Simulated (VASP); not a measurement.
The system is GdAlO3.

```
Gd Al O
1.0
     3.73533    0.00000    0.00000
     0.00000    3.73533    0.00000
     0.00000    0.00000    3.73533
Gd Al O
1 1 3
Direct
  0.00000 0.00000 0.00000
  0.50000 0.50000 0.50000
  0.50000 0.50000 0.00000
  0.50000 0.00000 0.50000
  0.00000 0.50000 0.50000
```

The cell comes from a database or a generator and needn't be the stable form of this composition.

Base run:

- Program: VASP 6.6.1
- Functional: SCAN
- Potentials or basis: VASP PAW PBE potentials, release 64 (Gd, Al, O)
- Cutoff: 520 eV
- k mesh: 7 × 7 × 7
- Occupations: fermi-dirac, width 0.05 eV
- Spin: collinear spin, ferromagnetic start
- Starting moments: [7.0, 0.0, 0.0, 0.0, 0.0] μB

Its results: band gap on the k mesh 2.99 eV, indirect (least direct gap 3.19 eV); pressure -6.7 GPa; net moment 7.00 μB per cell; site moments Gd +6.83; Al +0.00; O -0.02 μB.

Question: The run is repeated on the same cell with these changes: functional from SCAN to rSCAN. What comes out?

Answer: Band gap on the k mesh 3.07 eV, indirect (least direct gap 3.13 eV); pressure -6.4 GPa; net moment 7.00 μB per cell; site moments Gd +6.75; Al -0.00; O -0.01 μB.

Caveats: the PAW data sets were made with another functional, which shifts forces and pressure a little; spin-orbit coupling is left out, which moves the levels of the heavy elements; a cell with one magnetic atom can't hold antiferromagnetic order, which such compounds often take; without U or exact exchange the f levels are misplaced, which can shift volumes.

A k mesh can miss the band edges.

Wall times with 5 atoms in the input: rSCAN band structure, 9.5 min; SCAN band structure, 13 min. They ran on one MPI rank of Intel Xeon Platinum 8488C (Sapphire Rapids). Launch command: `mpirun -np 1 vasp_std > vasp.out`. The times give a sense of scale, and aren't a controlled comparison. The hosts were shared, so the times are rough.
